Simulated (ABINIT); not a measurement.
# Au (Fm-3m) in ABINIT: further runs, part 2 of 2

ABINIT 10.8.3 (patched build). The steps go on from the part before.

### 4 Equation of state, OLYP

run.abi reads:

```
# Datasets: one volume each
ndtset 7
getwfk -1
scalecart1 3*0.9795861087
scalecart2 3*0.9864848297
scalecart3 3*0.9932883884
scalecart4 3*1.0000000000
scalecart5 3*1.0066227096
scalecart6 3*1.0131594038
scalecart7 3*1.0196128224

# Pseudopotentials
pp_dirpath "./"
pseudos "Au.GGA_PBE-JTH.xml"

# Structure
acell 5.4384893002 5.4384893002 5.4384893002
rprim
     0.0000000000     0.7071067812     0.7071067812
     0.7071067812     0.0000000000     0.7071067812
     0.7071067812     0.7071067812     0.0000000000
ntypat 1
znucl 79
natom 1
typat 1
xred
     0.0000000000     0.0000000000     0.0000000000

# Plane-wave basis
ecut 25.0
pawecutdg 47.0

# k points
kptopt 1
ngkpt 11 11 11
nshiftk 1
shiftk 0.0 0.0 0.0

# Exchange and correlation
ixc -110131

# Bands and occupations
nband 10
occopt 3
tsmear 0.05 eV

# SCF cycle
nstep 100
tolvrs 1.0e-9

# Output
iomode 3
prtwf 1
prtden 0
prteig 0
prtebands 0
```

Potentials or basis: JTH PAW PBE v2.0.

Started as:

```console
> abinit run.abi > log 2>&1
```

run.abo:

```text
.Version 10.8.3 of ABINIT
 DATASET    1 : space group Fm -3 m (#225); Bravais cF (face-center cubic)
================================================================================
 Values of the parameters that define the memory need for DATASET  1.
     intxc =       0    ionmov =       0      iscf =      17    lmnmax =      18
     lnmax =       6     mgfft =      24  mpssoang =       3    mqgrid =    3001
     natom =       1  nloc_mem =       2    nspden =       1   nspinor =       1
    nsppol =       1      nsym =      48    n1xccc =       1    ntypat =       1
    occopt =       3   xclevel =       2
       mpw =         649          nfft =       13824          nkpt =          56
 PAW method is used; the additional fine FFT grid is defined by:
   mgfftf=        36    nfftf =     46656
================================================================================
================================================================================
[... 71 lines left out ...]
 DATASET    7 : space group Fm -3 m (#225); Bravais cF (face-center cubic)
================================================================================
 Values of the parameters that define the memory need for DATASET  7.
     intxc =       0    ionmov =       0      iscf =      17    lmnmax =      18
     lnmax =       6     mgfft =      27  mpssoang =       3    mqgrid =    3001
     natom =       1  nloc_mem =       2    nspden =       1   nspinor =       1
    nsppol =       1      nsym =      48    n1xccc =       1    ntypat =       1
    occopt =       3   xclevel =       2
       mpw =         736          nfft =       19683          nkpt =          56
 PAW method is used; the additional fine FFT grid is defined by:
   mgfftf=        36    nfftf =     46656
================================================================================
================================================================================

--------------------------------------------------------------------------------
------------- Echo of variables that govern the present computation ------------
--------------------------------------------------------------------------------
 -outvars: echo values of preprocessed input variables --------
            acell      5.4384893002E+00  5.4384893002E+00  5.4384893002E+00 Bohr
              amu      1.96966540E+02
             ecut      2.50000000E+01 Hartree
           getwfk          -1
                       outvar_i_n : Printing only first  50 k-points.
[... 107 lines left out ...]
- pspini: atom type   1  psp file is ./Au.GGA_PBE-JTH.xml
 Pseudopotential format is: paw10
 basis_size (lnmax)=  6 (lmn_size= 18), orbitals=   0   0   1   1   2   2
 Spheres core radius: rc_sph= 2.50869560
 Shapefunction is SIN type: shapef(r)=[sin(pi*r/rshp)/(pi*r/rshp)]**2
 Radius for shape functions =  2.26305713
 Compensation charge density is not taken into account in XC energy/potential

   3.87212569E+02                                ecore*ucvol(ha*bohr**3)
--------------------------------------------------------------------------------

[... 1209 lines left out ...]
-Cartesian components of stress tensor (GPa)         [Pressure=  3.5730E-01 GPa]
- sigma(1 1)= -3.57297336E-01  sigma(3 2)=  0.00000000E+00
- sigma(2 2)= -3.57297336E-01  sigma(3 1)=  0.00000000E+00
- sigma(3 3)= -3.57297336E-01  sigma(2 1)=  0.00000000E+00

== END DATASET(S) ==============================================================
================================================================================

 -outvars: echo values of variables after computation  --------
            acell      5.4384893002E+00  5.4384893002E+00  5.4384893002E+00 Bohr
           etotal1    -3.4267573919E+01
           etotal2    -3.4269120862E+01
           etotal3    -3.4270301636E+01
           etotal4    -3.4271162459E+01
           etotal5    -3.4271744264E+01
           etotal6    -3.4272083146E+01
           etotal7    -3.4272209251E+01
            fcart1    -0.0000000000E+00 -0.0000000000E+00 -0.0000000000E+00
            fcart2    -0.0000000000E+00 -0.0000000000E+00 -0.0000000000E+00
            fcart3    -0.0000000000E+00 -0.0000000000E+00 -0.0000000000E+00
            fcart4    -0.0000000000E+00 -0.0000000000E+00 -0.0000000000E+00
            fcart5    -0.0000000000E+00 -0.0000000000E+00 -0.0000000000E+00
            fcart6    -0.0000000000E+00 -0.0000000000E+00 -0.0000000000E+00
            fcart7    -0.0000000000E+00 -0.0000000000E+00 -0.0000000000E+00
            rprim1     0.0000000000E+00  6.9267198023E-01  6.9267198023E-01
                       6.9267198023E-01  0.0000000000E+00  6.9267198023E-01
                       6.9267198023E-01  6.9267198023E-01  0.0000000000E+00
[... 17 lines left out ...]
                       7.2097514092E-01  7.2097514092E-01  0.0000000000E+00
           strten1    -7.6606360425E-04 -7.6606360425E-04 -7.6606360425E-04
                       0.0000000000E+00  0.0000000000E+00  0.0000000000E+00
           strten2    -5.9515845529E-04 -5.9515845529E-04 -5.9515845529E-04
                       0.0000000000E+00  0.0000000000E+00  0.0000000000E+00
           strten3    -4.4457806124E-04 -4.4457806124E-04 -4.4457806124E-04
                       0.0000000000E+00  0.0000000000E+00  0.0000000000E+00
           strten4    -3.1333775644E-04 -3.1333775644E-04 -3.1333775644E-04
                       0.0000000000E+00  0.0000000000E+00  0.0000000000E+00
           strten5    -1.9920799120E-04 -1.9920799120E-04 -1.9920799120E-04
                       0.0000000000E+00  0.0000000000E+00  0.0000000000E+00
           strten6    -9.9291077144E-05 -9.9291077144E-05 -9.9291077144E-05
                       0.0000000000E+00  0.0000000000E+00  0.0000000000E+00
           strten7    -1.2144289627E-05 -1.2144289627E-05 -1.2144289627E-05
                       0.0000000000E+00  0.0000000000E+00  0.0000000000E+00
 Calculation completed.
```

What came out:

```yaml
Equilibrium_volume: "17.92 Å³/atom (rough: see the caveat)"
Bulk_modulus: 124 GPa (rough)
```

Energy against volume, from the lowest point:
| volume (Å³/atom) | energy (meV/atom) |
| --- | --- |
| 15.843 | 126.13 |
| 16.181 | 84.04 |
| 16.518 | 51.91 |
| 16.855 | 28.48 |
| 17.192 | 12.65 |
| 17.529 | 3.43 |
| 17.866 | 0.00 |

Caveat: pressures at fixed basis lie under the slope of the energies; the minimum lies near or beyond the end of the volumes run; the PAW data sets were made with another functional, which shifts forces and pressure a little. Spin-orbit coupling is left out, which matters for the levels of Au.

### 5 Equation of state, LDA-Teter

run.abi reads:

```
ndtset 7
getwfk -1
scalecart1 3*0.9795861087
scalecart2 3*0.9864848297
scalecart3 3*0.9932883884
scalecart4 3*1.0000000000
scalecart5 3*1.0066227096
scalecart6 3*1.0131594038
scalecart7 3*1.0196128224

pp_dirpath "./"
pseudos "Au.LDA_PW-JTH.xml"

acell 3*1.0
rprim
     0.0000000000     3.8455926636     3.8455926636
     3.8455926636     0.0000000000     3.8455926636
     3.8455926636     3.8455926636     0.0000000000
ntypat 1
znucl 79
natom 1
typat 1
xred
     0.0000000000     0.0000000000     0.0000000000

ecut 25.0
pawecutdg 47.0

kptopt 1
ngkpt 11 11 11
nshiftk 1
shiftk 0.0 0.0 0.0

ixc 1

nband 10
occopt 3
tsmear 0.05 eV

nstep 100
tolvrs 1.0e-9

iomode 3
prtwf 1
prtden 0
prteig 0
prtebands 0
```

Potentials or basis: JTH PAW LDA v2.0.

Started as:

```console
> abinit run.abi > log 2>&1
```

run.abo:

```text
.Version 10.8.3 of ABINIT
 DATASET    1 : space group Fm -3 m (#225); Bravais cF (face-center cubic)
================================================================================
 Values of the parameters that define the memory need for DATASET  1.
     intxc =       0    ionmov =       0      iscf =      17    lmnmax =      18
     lnmax =       6     mgfft =      24  mpssoang =       3    mqgrid =    3001
     natom =       1  nloc_mem =       2    nspden =       1   nspinor =       1
    nsppol =       1      nsym =      48    n1xccc =       1    ntypat =       1
    occopt =       3   xclevel =       1
       mpw =         649          nfft =       13824          nkpt =          56
 PAW method is used; the additional fine FFT grid is defined by:
   mgfftf=        36    nfftf =     46656
================================================================================
================================================================================
[... 71 lines left out ...]
 DATASET    7 : space group Fm -3 m (#225); Bravais cF (face-center cubic)
[... 1389 lines left out ...]
            fcart6    -0.0000000000E+00 -0.0000000000E+00 -0.0000000000E+00
            fcart7    -0.0000000000E+00 -0.0000000000E+00 -0.0000000000E+00
            rprim1     0.0000000000E+00  3.7670891530E+00  3.7670891530E+00
                       3.7670891530E+00  0.0000000000E+00  3.7670891530E+00
                       3.7670891530E+00  3.7670891530E+00  0.0000000000E+00
[... 17 lines left out ...]
                       3.9210155895E+00  3.9210155895E+00  0.0000000000E+00
           strten1    -3.5940854528E-04 -3.5940854528E-04 -3.5940854528E-04
                       0.0000000000E+00  0.0000000000E+00  0.0000000000E+00
           strten2    -1.8831065218E-04 -1.8831065218E-04 -1.8831065218E-04
                       0.0000000000E+00  0.0000000000E+00  0.0000000000E+00
           strten3    -3.7778641023E-05 -3.7778641023E-05 -3.7778641023E-05
                       0.0000000000E+00  0.0000000000E+00  0.0000000000E+00
           strten4     9.3000198045E-05  9.3000198045E-05  9.3000198045E-05
                       0.0000000000E+00  0.0000000000E+00  0.0000000000E+00
           strten5     2.0629796430E-04  2.0629796430E-04  2.0629796430E-04
                       0.0000000000E+00  0.0000000000E+00  0.0000000000E+00
           strten6     3.0519978455E-04  3.0519978455E-04  3.0519978455E-04
                       0.0000000000E+00  0.0000000000E+00  0.0000000000E+00
           strten7     3.9122859847E-04  3.9122859847E-04  3.9122859847E-04
                       0.0000000000E+00  0.0000000000E+00  0.0000000000E+00
 Calculation completed.
```

Results:

```
Equilibrium volume                      : 16.61 Å³/atom
Bulk modulus                            : 195 GPa
Pressure derivative of the bulk modulus : 5.8
```

Energy against volume, from the lowest point:
| volume (Å³/atom) | energy (meV/atom) |
| --- | --- |
| 15.843 | 23.84 |
| 16.181 | 6.94 |
| 16.518 | 0.00 |
| 16.855 | 1.75 |
| 17.192 | 11.06 |
| 17.529 | 26.93 |
| 17.866 | 48.51 |

Caveat: pressures at fixed basis lie under the slope of the energies. Spin-orbit coupling is left out, which matters for the levels of Au.

### 6 Overview

```tsv
task	level	potentials or basis	cutoff (eV)	fine-grid cutoff	V0 of scaled cells (Å³/atom)	B0 (GPa)
band structure	r2SCAN	JTH PAW PBE v2.0	816	1414.99 eV	-	-
equation of state	PBEsol	JTH PAW PBE v2.0	544	1088.46 eV	17.07	176
equation of state	OLYP	JTH PAW PBE v2.0	680	1278.94 eV	-	-
equation of state	LDA-Teter	JTH PAW LDA v2.0	680	1278.94 eV	16.61	195
```

Alike in all rows: no spin polarisation; cell as given; k mesh 11 × 11 × 11; smearing fermi-dirac 0.05 eV.

Caveats: the PAW data sets were made with another functional, which shifts forces and pressure a little (some runs); pressures at fixed basis lie under the slope of the energies (some runs); spin-orbit coupling is left out, which moves the levels of the heavy elements (some runs); the minimum lies near or beyond the end of the volumes run (some runs).

Total energies depend on the potentials used, so only differences within one code and one set of settings carry meaning.

### 7 Comparison with measurements

Step 3. Measured bulk modulus of Au: 167 GPa (quoted in “Exploring toroidal anvil profiles for larger sample volumes above 4 Mbar”, 2024, pmc:11102561). This calculation gives 176 GPa (+5.7 %). The fit is for a static lattice scaled at fixed shape and fixed fractional positions.

Step 5. Measured bulk modulus of Au: 167 GPa (quoted in “Exploring toroidal anvil profiles for larger sample volumes above 4 Mbar”, 2024, pmc:11102561). This calculation gives 195 GPa (+16.9 %). The fit is for a static lattice scaled at fixed shape and fixed fractional positions.
